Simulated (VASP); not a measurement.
# BaO (Fm-3m) in VASP: further runs, part 2 of 2

VASP 6.6.1. The steps go on from the part before.

### Step 4. Single point, PBEsol

The input, INCAR:

```
SYSTEM = BaO
PREC     = Accurate       ! precision mode
ENCUT    = 520            ! plane-wave cutoff, eV
EDIFF    = 1E-7           ! SCF threshold, eV
ISMEAR   = 0              ! smearing method
SIGMA    = 0.5            ! smearing width, eV
LREAL    = .False.        ! projectors in reciprocal space
LASPH    = .True.         ! aspherical terms in the spheres
NELM     = 80             ! most SCF steps
ALGO     = Normal         ! electronic algorithm
ISIF     = 2              ! what is computed and relaxed
LWAVE    = .False.        ! write WAVECAR
LCHARG   = .True.         ! write CHGCAR
GGA      = PS             ! functional
LELF     = .True.         ! ELF
LVHAR    = .True.       
NBANDS   = 15             ! bands
```

The input, KPOINTS:

```
Automatic mesh
0
Gamma
  8 8 8
  0 0 0
```

The input, POSCAR:

```
BaO
1.0
    0.0000000000      2.7658300000      2.7658300000
    2.7658300000      0.0000000000      2.7658300000
    2.7658300000      2.7658300000      0.0000000000
Ba O
1 1
Direct
    0.0000000000      0.0000000000      0.0000000000
    0.5000000000      0.5000000000      0.5000000000
```

Potentials or basis: VASP PAW PBE potentials, release 64 (Ba_sv, O).

The run is started by

```console
> cat potpaw_PBE.64/Ba_sv/POTCAR potpaw_PBE.64/O/POTCAR > POTCAR
> mpirun -np 1 vasp_std > vasp.out
```

OUTCAR:

```text
SYSTEM = BaO
   PREC = Accurate
   ENCUT = 520
   EDIFF = 1E-7
   ISMEAR = 0
   LREAL = .False.
   LASPH = .True.
   NELM = 80
   ISIF = 2
   GGA = PS

 ion  position               nearest neighbor table
   1  0.000  0.000  0.000-   2 2.77   2 2.77   2 2.77   2 2.77   2 2.77   2 2.77
   2  0.500  0.500  0.500-   1 2.77   1 2.77   1 2.77   1 2.77   1 2.77   1 2.77

  LATTYP: Found a face centered cubic cell.
 ALAT       =     5.5316600000

  Lattice vectors:

 A1 = (   0.0000000000,   2.7658300000,   2.7658300000)
 A2 = (   2.7658300000,   0.0000000000,   2.7658300000)
 A3 = (   2.7658300000,   2.7658300000,   0.0000000000)

Analysis of symmetry for initial positions (statically):
=====================================================================
 Subroutine PRICEL returns:
 Original cell was already a primitive cell.

 Routine SETGRP: Setting up the symmetry group for a
 face centered cubic supercell.

 Subroutine GETGRP returns: Found 48 space group operations
 (whereof 48 operations were pure point group operations)
 out of a pool of 48 trial point group operations.

The static configuration has the point symmetry O_h .

Analysis of symmetry for dynamics (positions and initial velocities):
[... 167 lines left out ...]

 k-point     1 :       0.0000    0.0000    0.0000
  band No.  band energies     occupation
      1     -24.1082      2.00000
      2     -13.2066      2.00000
      3      -8.5896      2.00000
      4      -8.5896      2.00000
      5      -8.5896      2.00000
      6       1.3700      1.99993
      7       1.3700      1.99993
      8       1.3700      1.99993
      9       5.1160      0.00000
     10       6.3646      0.00000
     11       6.3646      0.00000
     12       6.3646      0.00000
     13       8.6621      0.00000
     14       8.6621      0.00000
[... 401 lines left out ...]
      2     -13.7895      2.00000
      3      -9.2376      2.00000
      4      -9.2360      2.00000
      5      -8.7024      2.00000
      6       0.1434      2.00000
      7       0.7743      2.00000
      8       0.8440      2.00000
      9       6.5116      0.00000
     10       7.1182      0.00000
     11       9.5689      0.00000
     12       9.6029      0.00000
     13      11.8456      0.00000
     14      13.4461      0.00000
     15      13.7693      0.00000

 [... further k-points ...]
[... 5 lines left out ...]
  --------------------------------------------------------------------------------------
  -------------------------------------------------------------------------------------
  Total        0.0161553      0.0161553      0.0161553     -0.0000000      0.0000000     -0.0000000
  in kB        0.6116737      0.6116737      0.6116737     -0.0000000      0.0000000     -0.0000000
  external PRESSURE =       0.6116737 kB  Pullay stress =       0.0000000 kB

 VOLUME and BASIS-vectors are now :
 -----------------------------------------------------------------------------
  energy-cutoff  :      520.00
  volume of cell :       42.32
      direct lattice vectors                 reciprocal lattice vectors
     0.000000000  2.765830000  2.765830000    -0.180777560  0.180777560  0.180777560
     2.765830000  0.000000000  2.765830000     0.180777560 -0.180777560  0.180777560
     2.765830000  2.765830000  0.000000000     0.180777560  0.180777560 -0.180777560

 POSITION                                       TOTAL-FORCE (eV/Angst)
 -----------------------------------------------------------------------------------
      0.00000      0.00000      0.00000         0.000000     -0.000000      0.000000
      2.76583      2.76583      2.76583        -0.000000      0.000000      0.000000
 -----------------------------------------------------------------------------------
    total drift:                                0.000000      0.000000      0.000000

  FREE ENERGIE OF THE ION-ELECTRON SYSTEM (eV)
  ---------------------------------------------------
  free  energy   TOTEN  =       -12.3997365153 eV

  energy  without entropy=      -12.3993588237  energy(sigma->0) =      -12.39954767
```

stdout:

```text
POSCAR found type information on POSCAR BaO
 POSCAR found :  2 types and       2 ions
 scaLAPACK will be used
 -----------------------------------------------------------------------------
|                                                                             |
|                                                                             |
|     You enforced a specific xc type in the INCAR file but a different       |
|     I HOPE YOU KNOW WHAT YOU ARE DOING!                                     |
|                                                                             |
 -----------------------------------------------------------------------------

 LDA part: xc-table for (Slater+PW92), standard interpolation
 POSCAR, INCAR and KPOINTS ok, starting setup
 FFT: planning ... GRIDC
 FFT: planning ... GRID_SOFT
 FFT: planning ... GRID
 WAVECAR not read
 entering main loop
```

Run time: 20 s. Hardware: 1 thread of Intel Xeon Platinum 8488C (Sapphire Rapids), shared host; peak memory 0.17 GiB.

Results:

```yaml
Free_energy: -12.3997 eV
Pressure: 0.1 GPa
Band_gap_on_the_k_mesh: 1.85 eV, direct
```

Levels at points of the mesh, in eV from the valence-band top:
| k point | band 6 | band 7 | band 8 | band 9 | band 10 | band 11 |
| --- | --- | --- | --- | --- | --- | --- |
| (0.00, 0.00, 0.00) | -0.36 | -0.36 | -0.36 | 3.38 | 4.63 | 4.63 |
| (0.50, 0.00, 0.00) | -2.07 | -1.52 | -1.52 | 4.86 | 7.16 | 7.16 |
| (0.50, 0.50, 0.00) | -0.17 | -0.17 | 0.00 | 1.85 | 5.94 | 8.92 |

Caveat: the PAW data sets were made with another functional, which shifts forces and pressure a little; spin-orbit coupling is left out, which moves the levels of the heavy elements. A k mesh can miss the band edges.

### Step 5. Single point, PBEsol

INCAR, as its differences from that of step 4:

```diff
@@ -2,6 +2,6 @@
 PREC     = Accurate       ! precision mode
-ENCUT    = 520            ! plane-wave cutoff, eV
+ENCUT    = 900            ! plane-wave cutoff, eV
 EDIFF    = 1E-7           ! SCF threshold, eV
 ISMEAR   = 0              ! smearing method
-SIGMA    = 0.5            ! smearing width, eV
+SIGMA    = 0.02           ! smearing width, eV
 LREAL    = .False.        ! projectors in reciprocal space
```

KPOINTS is that of step 4.

POSCAR is that of step 4.

Potentials or basis: VASP PAW PBE potentials, release 64 (Ba_sv, O_h).

The run is started by

```console
> cat potpaw_PBE.64/Ba_sv/POTCAR potpaw_PBE.64/O_h/POTCAR > POTCAR
> mpirun -np 1 vasp_std > vasp.out
```

It took 41 s on 1 thread of Intel Xeon Platinum 8488C (Sapphire Rapids), shared host; peak memory 0.26 GiB.

The run converged. Its results:

- Free energy: -12.4049 eV
- Pressure: -0.1 GPa
- Band gap on the k mesh: 1.86 eV, direct

Levels at points of the mesh, in eV from the valence-band top:
```
           k point  band 6  band 7  band 8  band 9  band 10  band 11
(0.00, 0.00, 0.00)   -0.36   -0.36   -0.36    3.38     4.63     4.63
(0.50, 0.00, 0.00)   -2.07   -1.52   -1.52    4.87     7.16     7.16
(0.50, 0.50, 0.00)   -0.17   -0.17    0.00    1.86     5.94     8.92
```

Caveat: the cutoff is under 1.25 times the usual one of these potentials, so pressure, stress and relaxed cells hold a basis-set (Pulay) error; the PAW data sets were made with another functional, which shifts forces and pressure a little; spin-orbit coupling is left out, which moves the levels of the heavy elements.

### Step 6. Summary

```tsv
potentials or basis	k mesh	cutoff (eV)	smearing	gap on the mesh (eV)	pressure (GPa)
VASP PAW PBE potentials, release 64 (Ba_sv, O)	8 × 8 × 8	700	gaussian 0.02 eV	1.86	0.0
VASP PAW PBE potentials, release 64 (Ba_sv, O)	14 × 14 × 14	520	gaussian 0.02 eV	1.85	0.1
VASP PAW PBE potentials, release 64 (Ba_sv, O)	8 × 8 × 8	520	gaussian 0.5 eV	1.85	0.1
VASP PAW PBE potentials, release 64 (Ba_sv, O_h)	8 × 8 × 8	900	gaussian 0.02 eV	1.86	-0.1
```

Alike in all rows: task single point; level PBEsol; no spin polarisation; cell as given.

Caveats: the PAW data sets were made with another functional, which shifts forces and pressure a little; spin-orbit coupling is left out, which moves the levels of the heavy elements; the cutoff is under 1.25 times the usual one of these potentials, so pressure, stress and relaxed cells hold a basis-set (Pulay) error (some runs).

Total energies depend on the potentials used, so only differences within one code and one set of settings carry meaning.
